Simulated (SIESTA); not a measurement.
Set up this calculation in SIESTA 5.4.2, as the native input.

- Task: band structure
- Functional: PBE
- Potentials or basis: unnamed-code NC with PseudoDojo 0.4 standard (PBE files)
- Basis: DZP (energy shift 0.003 Ry; two zetas on semicore shells)
- Grid cutoff: 800 Ry
- Energy shift: 0.003 Ry
- k mesh: 8 × 8 × 8
- Occupations: fermi-dirac, width 0.05 eV
- Spin: no spin polarisation

The system is HgS.

```xyz
2
Lattice="0.0000 2.9259 2.9259 2.9259 0.0000 2.9259 2.9259 2.9259 0.0000" Properties=species:S:1:pos:R:3 pbc="T T T"
Hg    0.0000    0.0000    0.0000
S     4.3888    4.3888    4.3888
```

Measurements of this composition are mostly on another form, of space group No. 152.

One way to write it, as run:

HgS.fdf

```
SystemName                      Metacinnabar
SystemLabel                     HgS
NumberOfSpecies                 2
NumberOfAtoms                   2
%block ChemicalSpeciesLabel
  1  80 Hg
  2  16 S
%endblock ChemicalSpeciesLabel

LatticeConstant                 1.0 Ang
%block LatticeVectors
     0.0000000000     2.9258500000     2.9258500000
     2.9258500000     0.0000000000     2.9258500000
     2.9258500000     2.9258500000     0.0000000000
%endblock LatticeVectors
AtomicCoordinatesFormat         Fractional
%block AtomicCoordinatesAndAtomicSpecies
     0.0000000000     0.0000000000     0.0000000000  1  Hg
     0.7500000000     0.7500000000     0.7500000000  2  S
%endblock AtomicCoordinatesAndAtomicSpecies

%block kgrid.MonkhorstPack
    8   0   0  0.0
    0   8   0  0.0
    0   0   8  0.0
%endblock kgrid.MonkhorstPack
XC.Functional                   GGA
XC.Authors                      PBE
PAO.BasisSize                   DZP
PAO.EnergyShift                 0.003 Ry
Mesh.Cutoff                     800 Ry
OccupationFunction              FD
ElectronicTemperature           0.05 eV
MaxSCFIterations                120
SCF.MustConverge                false
SCF.Mixer.Method                Pulay
SCF.Mixer.Weight                0.25
SCF.Mixer.History               8
SCF.DM.Tolerance                5.0e-05
SCF.H.Tolerance                 1.0e-03 eV
WriteForces                     true
Charge.Mulliken                 end
BandLinesScale                  ReciprocalLatticeVectors
%block BandLines
    1    0.000000   0.000000   0.000000  \Gamma
   12    0.500000   0.000000   0.500000  X
    6    0.500000   0.250000   0.750000  W
    4    0.375000   0.375000   0.750000  K
   13    0.000000   0.000000   0.000000  \Gamma
   11    0.500000   0.500000   0.500000  L
    8    0.625000   0.250000   0.625000  U
    4    0.500000   0.250000   0.750000  W
    9    0.500000   0.500000   0.500000  L
    8    0.375000   0.375000   0.750000  K
    1    0.625000   0.250000   0.625000  U
    4    0.500000   0.000000   0.500000  X
%endblock BandLines
%block PAO.Basis
  Hg 5
  n=5 0 2
    2.588 0.000
  n=6 0 2
    5.692 0.000
  n=5 1 2
    3.070 0.000
  n=6 1 1
    5.692
  n=5 2 2
    4.977 0.000
%endblock PAO.Basis
```

Potentials or basis: unnamed-code NC with PseudoDojo 0.4 standard (PBE files), DZP (energy shift 0.003 Ry; two zetas on semicore shells).

Launch:

```bash
$ siesta < HgS.fdf > HgS.out 2>&1
```

It gave:

```
Pressure               : 5.2 GPa
Band gap on the k mesh : none (metal or under the smearing width)
```

Caveat: short orbitals over semicore shells can move pressures by several GPa; the valence orbitals were made in a potential fitted to the semicore shell under them, which widens gaps by tenths of an eV or more; spin-orbit coupling is left out, which moves the levels of the heavy elements; the basis of atomic orbitals isn't converged, which shifts pressures, moduli and gaps.

Run time: 48 s on 1 thread of AMD EPYC 7571, with other jobs on the host, peak memory 0.25 GiB.
